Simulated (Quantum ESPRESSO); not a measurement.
Crystal: TePtSe.

```
Pt Te Se
1.0
     3.90767    0.00000    0.00000
    -1.95383    3.38414    0.00000
     0.00000    0.00000    5.34241
Pt Te Se
1 1 1
Direct
  0.33333 0.66667 0.99249
  0.00000 0.00000 0.25261
  0.66667 0.33333 0.75490
```

The cell comes from a database or a generator and needn't be the stable form of this composition.

* Program: Quantum ESPRESSO 7.5
* Task: single point
* Functional: PBEsol
* Potentials or basis: GBRV 1.5 PBEsol
* Cutoff: 612 eV
* Density cutoff: 4898 eV
* k mesh: 8 × 8 × 5
* Occupations: fermi-dirac, width 0.05 eV
* Spin: no spin polarisation

On this cell: pressure -1.9 GPa; largest force 0.335 eV/Å; band gap on the k mesh none (metal or under the smearing width).

The same run follows on a disturbed copy (atoms moved at random, drawn with an rms of 0.05 Å):

```
Pt Te Se
1.0
     3.90767    0.00000    0.00000
    -1.95383    3.38414    0.00000
     0.00000    0.00000    5.34241
Pt Te Se
1 1 1
Cartesian
  -0.0389 2.2433 5.3147
  -0.0029 0.0453 1.3558
  1.9719 1.1140 4.0118
```

**Question.** What does the disturbed cell give?

**Answer.** The energy (extrapolated to zero smearing) moves by +11.7 meV/atom; pressure -2.2 GPa; largest force 0.912 eV/Å; band gap on the k mesh none (metal or under the smearing width).

Forces in eV/Å, atoms in the order of the input:
```
Pt   0.514  0.468 -0.590
Te  -0.246 -0.466  0.261
Se  -0.268 -0.002  0.329
```

Stress tensor (GPa, compression positive):
```
-2.52 -0.18  0.00
-0.18 -0.90 -1.39
 0.00 -1.39 -3.19
```

Of two timed runs behind this (PBEsol single point; inputs of 3 atoms), the shorter needed 26 s of wall time and the longer 54 s, on 2 MPI ranks of Intel Xeon 6975P-C (Granite Rapids). Launch command of the longer: `OMP_NUM_THREADS=1 mpirun -n 2 pw.x -nk 2 -in pw.in > pw.out`. The hosts were shared with other jobs, which can slow a run.
